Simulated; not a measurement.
# CrB2 (P6/mmm): reference runs

How does CrB2 come out in PBEsol? The cell is run as given and disturbed.

Program: an electronic-structure code. These are calculated values, not measurements. Logs are shortened: lines on timing, memory, paths and dates and some standing lists are left out, and cuts for length are marked.

### Step 1. The crystal as given

Symmetry: P6/mmm, No. 191, hexagonal system. The conventional cell has a = 2.970 Å, b = 2.970 Å, c = 3.070 Å, α = 90.00°, β = 90.00°, γ = 120.00°. Around Cr (site symmetry 6/mmm) lie 12 B at 2.30 Å. B (site symmetry -6m2) is surrounded by 3 B at 1.71 Å.

### Step 2. Single point, PBEsol, collinear spin, ferromagnetic start

Contents of input.yaml:

```yaml
crystal:
  lattice:
    - [2.97, 0.0, 0.0]
    - [-1.485, 2.5720954492, 0.0]
    - [0.0, 0.0, 3.07]
  atoms:
    - { symbol: Cr, position: [0.0, 0.0, 0.0], spin: 3.0 }
    - { symbol: B, position: [0.6666666667, 0.3333333333, 0.5] }
    - { symbol: B, position: [0.3333333333, 0.6666666667, 0.5] }
kpoints:
  mp_grid: { grid: [10, 10, 9] }
scf:
  occupations: { method: fermi_dirac, width: 0.05 }
hamiltonian:
  xc: pbesol
  pseudopotentials: { kind: all_electron, lapw: { basis_error: 0.001 } }
magnetization:
  spin_polarized: true
output:
  forces: true
  stress: true
  eigenvalues: true
  populations: true
```

Potentials or basis: all-electron LAPW, scalar-relativistic.

Run with:

```sh
> dft run input.yaml --threads 4 --pin off --max-ram 12288MiB --backend cpu --events-out ev --progress --plain --runs-dir out
```

Standard output:

```text
Warning: RAYON_NUM_THREADS=4 ignored (pool sized by the plan → 4); use --threads N
Cr: projections on atomic orbitals take those of the free atom 1s2 2s2 2p6 3s2 3p6 3d5 4s1, of charge +0.00 (hamiltonian.pseudopotentials.projection_atoms)
B: projections on atomic orbitals take those of the free atom 1s2 2s2 2p1, of charge +0.00 (hamiltonian.pseudopotentials.projection_atoms)
LAPW: plane waves up to 9.235 Å⁻¹, error target 1.0e-3 eV per atom; small_component_spin mean_spin; B in spheres of 0.857 Å, 5 of its electrons in bands, Dirac shells []; Cr in spheres of 1.220 Å, 14 of its electrons in bands, Dirac shells [] (how accurate: hamiltonian.pseudopotentials.lapw.basis_error, Limitations)
Engine: dft, aarch64-unknown-linux-gnu
Pseudopotentials: kind: all_electron
Pseudopotential: Cr, LAPW, valence charge 14, lapw/all_electron/scalar/gaussian/Cr, Koelling and Harmon's equation, gaussian nucleus
Pseudopotential: B, LAPW, valence charge 5, lapw/all_electron/scalar/gaussian/B, Koelling and Harmon's equation, gaussian nucleus
Functional definition: PBEsol
  exchange = pbesol_x
  correlation = pbesol_c
Crystal: 3 atoms, lattice volume = 23.452 Å³
Basis set: ecut = 324.90017668680673 eV, 327 PW (Γ), exchange–correlation at level 2
Bands: 18, of which v1, the nominal top of the filled ones, is band 12 counted from 1 (11 counted from 0)
Symmetry: 24 space group operations
Space group: P6/mmm (ITA 191), of the structure as read, at distance tolerance 2.9e-5 Å
Magnetic group: BNS 191.233 (UNI 1463), of the structure as read, at distance tolerance 2.9e-5 Å
k-points: 70 of 900
Non-local potential: Cr, projectors of the file, none
Non-local potential: B, projectors of the file, none
Initial density: superposition of atomic densities (chi_scale 0.1, normalization cell)
Starting moments: Σ|m| = 3 μB on 1 of 3 sites
Initial wavefunctions: plane waves of lowest kinetic energy (no species holds an atomic orbital)
Functional: x = pbesol(κ = 0.804, μ = 0.12345679012345678), c = pbesol(β = 0.046)
iter 1 solved again at ethr=2.47e-2 eV; its pass at ethr=1.00e-1 eV (dr2=5.92e0 eV) is discarded
SCF iter   1: F=—  HF=-29914.262963 eV  |F-HF|=—  |Δ(HF+E_count)|=         —  Δρ=1.08e-1 (↑1.08e-1 ↓5.10e-2)  dr2=5.92e0  dr2_m=6.87e-1  M=1.121 μB ∫|m|=1.142 μB  β_m=0.30  ethr=2.47e-2  ⟨swp⟩=2.0  Hψ=18290  notcnv=0
Mixer restart at iter 1: flushing history
preconditioner: auto → none  [metal: Δε(μ)=0.004 eV  Ē_g=10.492 eV  σ=0.050 eV  W_gap=0.02  n_scr=8 (ndim 8)  ℏωp=26.6 eV  f_vac=0.000  D(μ)=2.62/eV (n_scr^D=28)  sad-step TF]
SCF iter   2: F=—  HF=-29914.279847 eV  |F-HF|=—  |Δ(HF+E_count)|=   1.69e-2  Δρ=4.92e-2 (↑4.92e-2 ↓2.87e-2)  dr2=1.30e0  dr2_m=1.71e-1  M=1.397 μB ∫|m|=1.462 μB  β_m=0.37  ethr=2.47e-2  ⟨swp⟩=2.1  Hψ=7040  notcnv=0  defer=1
SCF iter   3: F=—  HF=-29914.241398 eV  |F-HF|=—  |Δ(HF+E_count)|=   3.84e-2  Δρ=2.54e-2 (↑2.54e-2 ↓1.49e-2)  dr2=2.20e-1  dr2_m=6.19e-2  M=1.331 μB ∫|m|=1.412 μB  β_m=0.58  ethr=5.40e-3  ⟨swp⟩=2.6  Hψ=7235  notcnv=0  defer=1
iter 4 solved again at ethr=4.04e-5 eV; its pass at ethr=9.15e-4 eV (dr2=9.69e-3 eV) is discarded
SCF iter   4: F=—  HF=-29914.244322 eV  |F-HF|=—  |Δ(HF+E_count)|=         —  Δρ=5.88e-3 (↑5.88e-3 ↓2.41e-3)  dr2=9.67e-3  dr2_m=2.92e-3  M=1.203 μB ∫|m|=1.286 μB  β_m=0.65  ethr=4.04e-5  ⟨swp⟩=2.0  Hψ=12377  notcnv=0
the basis was enlarged: its passes take 631.2 KiB over the memory plan, 4 of 4 planned eigensolver slots
SCF iter   5: F=—  HF=-29914.239893 eV  |F-HF|=—  |Δ(HF+E_count)|=   4.43e-3  Δρ=1.27e-3 (↑7.85e-4 ↓1.27e-3)  dr2=1.26e-3  dr2_m=2.83e-5  M=1.183 μB ∫|m|=1.267 μB  β_m=0.71  ethr=4.03e-5  ⟨swp⟩=2.6  Hψ=7233  notcnv=0
SCF iter   6: F=—  HF=-29914.241004 eV  |F-HF|=—  |Δ(HF+E_count)|=   1.11e-3  Δρ=5.35e-4 (↑5.35e-4 ↓4.85e-4)  dr2=7.95e-6  dr2_m=5.38e-5  M=1.160 μB ∫|m|=1.236 μB  β_m=0.85  ethr=5.25e-6  ⟨swp⟩=3.0  Hψ=6740  notcnv=0
SCF iter   7: F=—  HF=-29914.241048 eV  |F-HF|=—  |Δ(HF+E_count)|=   4.32e-5  Δρ=1.93e-4 (↑1.93e-4 ↓1.64e-4)  dr2=3.58e-5  dr2_m=5.28e-7  M=1.147 μB ∫|m|=1.217 μB  β_m=0.74  ethr=3.31e-8  ⟨swp⟩=3.0  Hψ=7356  notcnv=0
SCF iter   8: F=—  HF=-29914.241041 eV  |F-HF|=—  |Δ(HF+E_count)|=   6.85e-6  Δρ=3.89e-5 (↑3.89e-5 ↓1.84e-5)  dr2=3.05e-7  dr2_m=1.25e-7  M=1.148 μB ∫|m|=1.219 μB  β_m=0.87  ethr=3.31e-8  ⟨swp⟩=3.0  Hψ=7266  notcnv=0
SCF iter   9: F=—  HF=-29914.241041 eV  |F-HF|=—  |Δ(HF+E_count)|=   4.81e-7  Δρ=1.76e-5 (↑1.30e-5 ↓1.76e-5)  dr2=3.78e-8  dr2_m=4.40e-8  M=1.148 μB ∫|m|=1.219 μB  β_m=0.93  ethr=1.27e-9  ⟨swp⟩=2.5  Hψ=6697  notcnv=0
SCF iter  10: F=—  HF=-29914.241041 eV  |F-HF|=—  |Δ(HF+E_count)|=   7.17e-8  Δρ=3.72e-6 (↑3.72e-6 ↓1.62e-6)  dr2=2.87e-9  dr2_m=1.39e-9  M=1.149 μB ∫|m|=1.220 μB  β_m=0.97  ethr=1.58e-10  ⟨swp⟩=3.0  Hψ=6987  notcnv=0
SCF iter  11: F=-29914.241041 eV  HF=-29914.241041 eV  |F-HF|=9.09e-11  |Δ(HF+E_count)|=  1.16e-10  Δρ=2.49e-7 (↑2.49e-7 ↓8.75e-8)  dr2=1.77e-11  dr2_m=3.75e-12  M=1.149 μB ∫|m|=1.220 μB  ethr=1.19e-11  ⟨swp⟩=2.5  Hψ=6642  notcnv=0
SCF 1 converged in 11 iterations: F = -29914.241041 eV  dr2 = 1.77e-11
SCF converged after 11 iterations
Magnetization: 1.1488 μB (12.5744 up, 11.4256 down)
Absolute magnetization: 1.2199 μB (∫|ρ↑−ρ↓|)
Spin contamination: 0.0141 ħ² per cell (⟨S²⟩ above its minimum at these occupations)
Per-site moments (μB) at R_I (Å): [(1.148302363529698, 1.2195601703081056), (-0.012485190896328158, 0.8573651369642277), (-0.012485190896328158, 0.8573651369642277)]
Free energy (F): -29914.241041 eV
Harris-Foulkes:  -29914.241041 eV  (|F-HF|=9.09e-11)
Internal energy: -29914.224289 eV  (E = F + TS)
E sigma→0 (E₀):  -29914.232665 eV
Entropy (-TS):   -0.016752 eV (-5.584 meV/atom)
Fermi energy:    16.854555 eV
--- Per-component energies (eV) ---
  E_band       = -752.776416
  E_kinetic    = 30230.934815
  E_xc         = -1516.010377
  E_electrostatic = -58629.148727  (all electrons and nuclei)
  E_smearing   = -0.016752  (= −TS)
  E_closure    = 0.000000  (closes the sum)
  E_atoms      = -29888.700607  (free atoms, spherical and without spin; not in F)
  Σ components = -29914.241041   (vs F -29914.241041, Δ=0.00e0)
  Basis errors (estimates in eV, not in F): energy 4.0e-4 per atom: plane waves 3.5e-4 (1.9e-4 summed), levels above the bands 1.8e-71, relativity 4.8e-9, radial functions 4.6e-5, core shells 1.5e-7; eigenvalues (radial functions only) 3.3e-6; not estimated: angular momenta, meshes, grids; target (lapw.basis_error) 1.0e-3; muffin-tin radii B 0.857 Å, Cr 1.220 Å
--- Forces (eV/Å), atoms counted from 1 ---
  atom   1  Cr     0.00000000     0.00000000     0.00000000
  atom   2  B     -0.00000000    -0.00000000     0.00000000
  atom   3  B      0.00000000     0.00000000    -0.00000000
  max |Σ_I F_I| component: 3.70e-17 eV/Å
--- Stress (GPa, compression-positive) ---
       -9.805302       0.000000      -0.000000
        0.000000      -9.805302      -0.000000
       -0.000000      -0.000000     -14.478422
  P = ⅓ Tr σ = -11.3630 GPa (-113.630 kbar)
--- Band table (eV; the first three rows and the last of 140) ---
  k-point 0 ↑: bands = ["-155.6301", "-155.6079", "-55.4880", "-27.0032", "-26.8639", "-26.8639", "2.1146", "13.0091", "13.0091", "13.1515", "14.0514", "16.4134", "16.4134", "18.9552", "18.9552", "22.0614", "22.0614", "24.1008"]
  k-point 1 ↑: bands = ["-155.6301", "-155.6079", "-55.4872", "-27.0147", "-26.8629", "-26.8629", "2.2852", "12.1680", "13.1436", "13.1436", "14.6703", "16.1580", "16.1580", "18.7152", "18.7152", "22.5366", "22.5366", "24.0056"]
  k-point 2 ↑: bands = ["-155.6301", "-155.6079", "-55.4850", "-27.0439", "-26.8604", "-26.8604", "2.7735", "10.6226", "13.5394", "13.5394", "15.3526", "15.6240", "15.6240", "18.0586", "18.0586", "23.6892", "23.6892", "23.7870"]
  k-point 69 ↓: bands = ["-155.6302", "-155.6274", "-54.2427", "-25.8713", "-25.8375", "-25.7363", "7.2290", "8.2508", "10.1757", "12.4377", "12.8800", "18.3497", "18.9929", "19.3887", "19.8413", "20.4056", "22.8140", "27.6703"]
--- Löwdin populations: 3 sites ---
  site symbol       q [e]    m [muB]
     0     Cr     23.3284     1.1935
     1      B      5.3198    -0.0219
     2      B      5.3198    -0.0219
  spilling = 0.000942 (of n_electrons = 34.000000)
```

It took 7.1 s on 4 threads of Arm Neoverse V2, shared host; peak memory 0.42 GiB.

Results:

```
Free energy            : -29914.2410 eV
Pressure               : -11.4 GPa
Band gap on the k mesh : none (metal or under the smearing width)
Net moment             : 1.15 μB per cell
Absolute moment        : 1.22 μB per cell
Site moments           : Cr +1.15; B -0.01 μB
Loewdin charges        : Cr +0.67; B -0.32 e
```

Levels at points of the mesh, in eV from the Fermi level:
Spin up:
```tsv
k point	band 10	band 11	band 12	band 13	band 14	band 15	band 16	band 17
(0.00, 0.00, 0.00)	-3.70	-2.80	-0.44	-0.44	2.10	2.10	5.21	5.21
(0.00, -0.50, 0.00)	-4.07	-3.79	-0.82	-0.01	0.48	3.37	5.70	7.23
```
Spin down:
```csv
k point,band 9,band 10,band 11,band 12,band 13,band 14
"(0.00, 0.00, 0.00)",-3.44,-2.76,-2.58,0.36,0.36,2.71
"(0.00, -0.50, 0.00)",-4.05,-3.71,-2.91,-0.05,1.07,1.84
```

Caveat: a cell with one magnetic atom can't hold antiferromagnetic order, which such compounds often take.

### Step 3. Single point, PBEsol, collinear spin, ferromagnetic start (atoms moved at random, drawn with an rms of 0.05 Å)

input.yaml, as its differences from that of step 2:

```diff
@@ -6,5 +6,5 @@
   atoms:
-    - { symbol: Cr, position: [0.0, 0.0, 0.0], spin: 3.0 }
-    - { symbol: B, position: [0.6666666667, 0.3333333333, 0.5] }
-    - { symbol: B, position: [0.3333333333, 0.6666666667, 0.5] }
+    - { symbol: Cr, position: [0.009856, 0.0203, 0.002822], spin: 3.0 }
+    - { symbol: B, position: [0.667414, 0.341165, 0.484862] }
+    - { symbol: B, position: [0.333107, 0.65366, 0.513822] }
 kpoints:
```

Potentials or basis: all-electron LAPW, scalar-relativistic.

Run with:

```sh
> dft run input.yaml --threads 4 --pin off --max-ram 12288MiB --backend cpu --events-out ev --progress --plain --runs-dir out
```

Standard output:

```text
Warning: RAYON_NUM_THREADS=4 ignored (pool sized by the plan → 4); use --threads N
Cr: projections on atomic orbitals take those of the free atom 1s2 2s2 2p6 3s2 3p6 3d5 4s1, of charge +0.00 (hamiltonian.pseudopotentials.projection_atoms)
B: projections on atomic orbitals take those of the free atom 1s2 2s2 2p1, of charge +0.00 (hamiltonian.pseudopotentials.projection_atoms)
LAPW: plane waves up to 9.485 Å⁻¹, error target 1.0e-3 eV per atom; small_component_spin mean_spin; B in spheres of 0.833 Å, 5 of its electrons in bands, Dirac shells []; Cr in spheres of 1.184 Å, 14 of its electrons in bands, Dirac shells [] (how accurate: hamiltonian.pseudopotentials.lapw.basis_error, Limitations)
[... 7 set-up lines as earlier in the session ...]
Crystal: 3 atoms, lattice volume = 23.452 Å³
Basis set: ecut = 342.7807167415181 eV, 339 PW (Γ), exchange–correlation at level 2
Bands: 18, of which v1, the nominal top of the filled ones, is band 12 counted from 1 (11 counted from 0)
Symmetry: 1 space group operations
Space group: P1 (ITA 1), of the structure as read, at distance tolerance 2.9e-5 Å
Magnetic group: BNS 1.1 (UNI 1), of the structure as read, at distance tolerance 2.9e-5 Å
k-points: 452 of 900 (time reversal used)
[... 3 set-up lines as earlier in the session ...]
Starting moments: Σ|m| = 3 μB on 1 of 3 sites
[... 2 set-up lines as earlier in the session ...]
iter 1 solved again at ethr=2.65e-2 eV; its pass at ethr=1.00e-1 eV (dr2=6.36e0 eV) is discarded
SCF iter   1: F=—  HF=-29914.213466 eV  |F-HF|=—  |Δ(HF+E_count)|=         —  Δρ=1.11e-1 (↑1.11e-1 ↓5.15e-2)  dr2=6.37e0  dr2_m=6.97e-1  M=1.155 μB ∫|m|=1.179 μB  β_m=0.30  ethr=2.65e-2  ⟨swp⟩=2.0  Hψ=111940  notcnv=0
Mixer restart at iter 1: flushing history
preconditioner: auto → none  [metal: Δε(μ)=0.002 eV  Ē_g=10.448 eV  σ=0.050 eV  W_gap=0.01  n_scr=8 (ndim 8)  ℏωp=26.6 eV  f_vac=0.000  D(μ)=2.47/eV (n_scr^D=28)  sad-step TF]
SCF iter   2: F=—  HF=-29914.247186 eV  |F-HF|=—  |Δ(HF+E_count)|=   3.37e-2  Δρ=5.15e-2 (↑5.15e-2 ↓2.95e-2)  dr2=1.44e0  dr2_m=1.79e-1  M=1.407 μB ∫|m|=1.472 μB  β_m=0.37  ethr=2.65e-2  ⟨swp⟩=2.0  Hψ=46022  notcnv=0
SCF iter   3: F=—  HF=-29914.186054 eV  |F-HF|=—  |Δ(HF+E_count)|=   6.11e-2  Δρ=2.55e-2 (↑2.55e-2 ↓1.50e-2)  dr2=2.09e-1  dr2_m=6.40e-2  M=1.334 μB ∫|m|=1.423 μB  β_m=0.59  ethr=6.01e-3  ⟨swp⟩=2.5  Hψ=46649  notcnv=0
iter 4 solved again at ethr=8.41e-5 eV; its pass at ethr=8.69e-4 eV (dr2=2.02e-2 eV) is discarded
SCF iter   4: F=—  HF=-29914.183160 eV  |F-HF|=—  |Δ(HF+E_count)|=         —  Δρ=8.64e-3 (↑8.64e-3 ↓3.44e-3)  dr2=2.01e-2  dr2_m=6.50e-3  M=1.162 μB ∫|m|=1.248 μB  β_m=0.67  ethr=8.41e-5  ⟨swp⟩=2.0  Hψ=78836  notcnv=0
the basis was enlarged: its passes take 606.4 KiB over the memory plan, 4 of 4 planned eigensolver slots
SCF iter   5: F=—  HF=-29914.174200 eV  |F-HF|=—  |Δ(HF+E_count)|=   8.96e-3  Δρ=1.56e-3 (↑1.11e-3 ↓1.56e-3)  dr2=1.80e-3  dr2_m=9.71e-5  M=1.136 μB ∫|m|=1.215 μB  β_m=0.74  ethr=8.39e-5  ⟨swp⟩=2.6  Hψ=47174  notcnv=0
SCF iter   6: F=—  HF=-29914.175901 eV  |F-HF|=—  |Δ(HF+E_count)|=   1.70e-3  Δρ=5.80e-4 (↑5.80e-4 ↓5.42e-4)  dr2=9.18e-6  dr2_m=6.56e-5  M=1.113 μB ∫|m|=1.184 μB  β_m=0.87  ethr=7.49e-6  ⟨swp⟩=2.6  Hψ=42882  notcnv=0
SCF iter   7: F=—  HF=-29914.175973 eV  |F-HF|=—  |Δ(HF+E_count)|=   7.27e-5  Δρ=3.89e-4 (↑3.89e-4 ↓2.03e-4)  dr2=1.18e-4  dr2_m=2.41e-6  M=1.101 μB ∫|m|=1.167 μB  β_m=0.76  ethr=3.82e-8  ⟨swp⟩=3.0  Hψ=47425  notcnv=0
SCF iter   8: F=—  HF=-29914.175928 eV  |F-HF|=—  |Δ(HF+E_count)|=   4.51e-5  Δρ=3.44e-5 (↑3.44e-5 ↓2.85e-5)  dr2=4.16e-7  dr2_m=1.28e-7  M=1.103 μB ∫|m|=1.170 μB  β_m=0.78  ethr=3.82e-8  ⟨swp⟩=3.0  Hψ=46955  notcnv=0
SCF iter   9: F=—  HF=-29914.175929 eV  |F-HF|=—  |Δ(HF+E_count)|=   2.89e-7  Δρ=1.56e-5 (↑1.56e-5 ↓1.52e-5)  dr2=7.41e-8  dr2_m=3.88e-8  M=1.103 μB ∫|m|=1.170 μB  β_m=0.81  ethr=1.73e-9  ⟨swp⟩=3.0  Hψ=44990  notcnv=0
SCF iter  10: F=—  HF=-29914.175929 eV  |F-HF|=—  |Δ(HF+E_count)|=   3.13e-8  Δρ=5.63e-6 (↑4.88e-6 ↓5.63e-6)  dr2=8.46e-9  dr2_m=4.45e-9  M=1.103 μB ∫|m|=1.170 μB  β_m=0.82  ethr=3.09e-10  ⟨swp⟩=3.0  Hψ=45465  notcnv=0
SCF iter  11: F=-29914.175929 eV  HF=-29914.175929 eV  |F-HF|=1.82e-9  |Δ(HF+E_count)|=   8.71e-9  Δρ=1.02e-6 (↑1.02e-6 ↓5.63e-7)  dr2=8.17e-10  dr2_m=2.29e-11  M=1.104 μB ∫|m|=1.170 μB  ethr=3.53e-11  ⟨swp⟩=3.0  Hψ=45814  notcnv=0
SCF 1 converged in 11 iterations: F = -29914.175929 eV  dr2 = 8.17e-10
SCF converged after 11 iterations
Magnetization: 1.1036 μB (12.5518 up, 11.4482 down)
Absolute magnetization: 1.1702 μB (∫|ρ↑−ρ↓|)
Spin contamination: 0.0134 ħ² per cell (⟨S²⟩ above its minimum at these occupations)
Per-site moments (μB) at R_I (Å): [(1.092255511319065, 1.183702351782064), (-0.011203085475817609, 0.833162636100334), (-0.010731816816769157, 0.833162636100334)]
Free energy (F): -29914.175929 eV
Harris-Foulkes:  -29914.175929 eV  (|F-HF|=1.82e-9)
Internal energy: -29914.159333 eV  (E = F + TS)
E sigma→0 (E₀):  -29914.167631 eV
Entropy (-TS):   -0.016595 eV (-5.532 meV/atom)
Fermi energy:    16.841277 eV
--- Per-component energies (eV) ---
  E_band       = -752.891560
  E_kinetic    = 30231.145394
  E_xc         = -1516.009048
  E_electrostatic = -58629.295679  (all electrons and nuclei)
  E_smearing   = -0.016595  (= −TS)
  E_closure    = 0.000000  (closes the sum)
  E_atoms      = -29888.700607  (free atoms, spherical and without spin; not in F)
  Σ components = -29914.175929   (vs F -29914.175929, Δ=0.00e0)
  Basis errors (estimates in eV, not in F): energy 4.4e-4 per atom: plane waves 3.9e-4 (2.2e-4 summed), levels above the bands 1.4e-69, relativity 5.8e-9, radial functions 4.5e-5, core shells 3.5e-7; eigenvalues (radial functions only) 5.8e-6; not estimated: angular momenta, meshes, grids; target (lapw.basis_error) 1.0e-3; muffin-tin radii B 0.833 Å, Cr 1.184 Å
--- Forces (eV/Å), atoms counted from 1 ---
  atom   1  Cr     0.03742465    -0.51486297    -0.08640892
  atom   2  B      0.52786461    -0.58623990     0.47751698
  atom   3  B     -0.56528969     1.10110368    -0.39111077
  max |Σ_I F_I| component: 2.71e-6 eV/Å
--- Stress (GPa, compression-positive) ---
       -6.921028      -1.676497       0.028659
       -1.676497     -11.319448      -0.070704
        0.028659      -0.070704     -13.940562
  P = ⅓ Tr σ = -10.7270 GPa (-107.270 kbar)
--- Band table (eV; the first three rows and the last of 904) ---
  k-point 0 ↑: bands = ["-155.6302", "-155.6071", "-55.4754", "-26.9893", "-26.8652", "-26.8410", "2.1200", "12.8116", "13.1206", "13.2315", "14.0637", "16.4065", "16.4433", "18.7047", "19.2167", "21.5522", "22.6166", "24.1524"]
  k-point 1 ↑: bands = ["-155.6302", "-155.6071", "-55.4746", "-27.0009", "-26.8641", "-26.8400", "2.2906", "12.1581", "12.9479", "13.3512", "14.6728", "16.1179", "16.2095", "18.4732", "18.9929", "22.0444", "23.0604", "24.0037"]
  k-point 2 ↑: bands = ["-155.6302", "-155.6071", "-55.4724", "-27.0301", "-26.8616", "-26.8376", "2.7792", "10.6183", "13.3424", "13.7323", "15.3544", "15.5374", "15.7123", "17.8280", "18.3658", "23.2064", "23.7607", "24.1991"]
  k-point 451 ↓: bands = ["-155.6301", "-155.6254", "-54.2813", "-25.9410", "-25.8206", "-25.7712", "6.6679", "8.1920", "11.5465", "12.1687", "12.6036", "18.0293", "18.2782", "19.7961", "19.9438", "20.7108", "22.5518", "27.3735"]
--- Löwdin populations: 3 sites ---
  site symbol       q [e]    m [muB]
     0     Cr     23.3318     1.1452
     1      B      5.3178    -0.0208
     2      B      5.3182    -0.0200
  spilling = 0.000947 (of n_electrons = 34.000000)
```

Run time: 64 s. Hardware: 4 threads of Arm Neoverse V2, shared host; peak memory 1.1 GiB.

Results:

```yaml
Free_energy: -29914.1759 eV
Pressure: -10.7 GPa
Largest_force: 1.298 eV/Å
Band_gap_on_the_k_mesh: none (metal or under the smearing width)
Net_moment: 1.10 μB per cell
Absolute_moment: 1.17 μB per cell
Site_moments: Cr +1.09; B -0.01 μB
Loewdin_charges: Cr +0.67; B -0.32 e
```

Forces in eV/Å, atoms in the order of the input:
```
Cr   0.037 -0.515 -0.086
B    0.528 -0.586  0.478
B   -0.565  1.101 -0.391
```

Stress tensor (GPa, compression positive):
```
 -6.92  -1.68   0.03
 -1.68 -11.32  -0.07
  0.03  -0.07 -13.94
```

Caveat: a cell with one magnetic atom can't hold antiferromagnetic order, which such compounds often take.
